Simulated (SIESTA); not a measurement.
# PbSe (Clausthalite): equation of state with PBE

PbSe (Clausthalite):

```
CELL_PARAMETERS angstrom
0.00000 3.06065 3.06065
3.06065 0.00000 3.06065
3.06065 3.06065 0.00000
ATOMIC_POSITIONS crystal
Pb 0.00000 0.00000 0.00000
Se 0.50000 0.50000 0.50000
```

```
Program             : SIESTA 5.4.2
Task                : equation of state
Functional          : PBE
Potentials or basis : PseudoDojo 0.4 standard (PBE files)
Basis               : SZ (energy shift 0.002 Ry)
Grid cutoff         : 500 Ry
Energy shift        : 0.002 Ry
k mesh              : 8 × 8 × 8
Occupations         : fermi-dirac, width 0.05 eV
Spin                : no spin polarisation
```

- Equilibrium volume: 31.79 Å³/atom (rough: see the caveat)
- Bulk modulus: 52 GPa (rough)

Energy against volume, from the lowest point:
| volume (Å³/atom) | energy (meV/atom) |
| --- | --- |
| 26.951 | 149.05 |
| 27.524 | 109.16 |
| 28.097 | 75.91 |
| 28.671 | 48.95 |
| 29.244 | 27.44 |
| 29.818 | 11.93 |
| 30.391 | 0.00 |

All runs of the series together: 46 s on 1 thread of Arm Neoverse V2, with other jobs on the host.

Caveat: the basis has no polarisation orbitals; the minimum lies near or beyond the end of the volumes run; the basis of atomic orbitals isn't converged, which shifts pressures, moduli and gaps. The run has no spin-orbit coupling, so splittings on Pb are missing.
